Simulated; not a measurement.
**CaHg under changes of volume**

One of the cells (26.465 Å³/atom); the others are scaled copies at fixed shape and fractional positions:

```xyz
2
Lattice="3.7547 0.0000 0.0000 0.0000 3.7547 0.0000 0.0000 0.0000 3.7547" Properties=species:S:1:pos:R:3 pbc="T T T"
Hg    1.8773    1.8773    1.8773
Ca    0.0000    0.0000    0.0000
```

The cell comes from a database or a generator and needn't be the stable form of this composition.

| Quantity | Value |
| --- | --- |
| Program | unnamed code |
| Functional | PBE |
| Potentials or basis | built-in PAW |
| Cutoff | 420 eV (not typed: the program's choice for these potentials) |
| k mesh | 7 × 7 × 7 |
| Occupations | fermi-dirac, width 0.05 eV |
| Spin | no spin polarisation |

```csv
volume (Å³/atom),energy over the lowest point (meV/atom),pressure (GPa)
24.878,32.49,4.5
25.407,19.49,3.4
25.936,?,?
26.465,3.95,1.4
26.995,0.67,0.6
27.524,0.00,-0.1
28.053,1.65,-0.8
```

**Question.** What does the run at 25.936 Å³/atom give?

**Answer.** Energy over the lowest point 10.10 meV/atom; pressure 2.3 GPa.

Worked out: A Birch-Murnaghan fit of order 3 (a polynomial in V^(-2/3)) to the other rows has its minimum at 27.40 Å³/atom with B0 = V·E''(V) = 37 GPa and B' = 4.7. It gives 10.10 meV/atom at 25.936 Å³/atom, against the run's 10.10, and -dE/dV = 2.3 GPa, against 2.3.

Energies are extrapolated to zero smearing.

Time and hardware: 7 timed runs behind this (PBE single point; inputs of 2 atoms) took 0.72 to 0.99 s of wall time each (median 0.75 s), on 2 threads of Arm Neoverse V1. Launch command: `dft run input.yaml --threads 2 --pin off --max-ram 5120MiB --backend cpu --events-out ev --progress --plain --runs-dir out`. The hosts were shared with other jobs. The program was a development build.
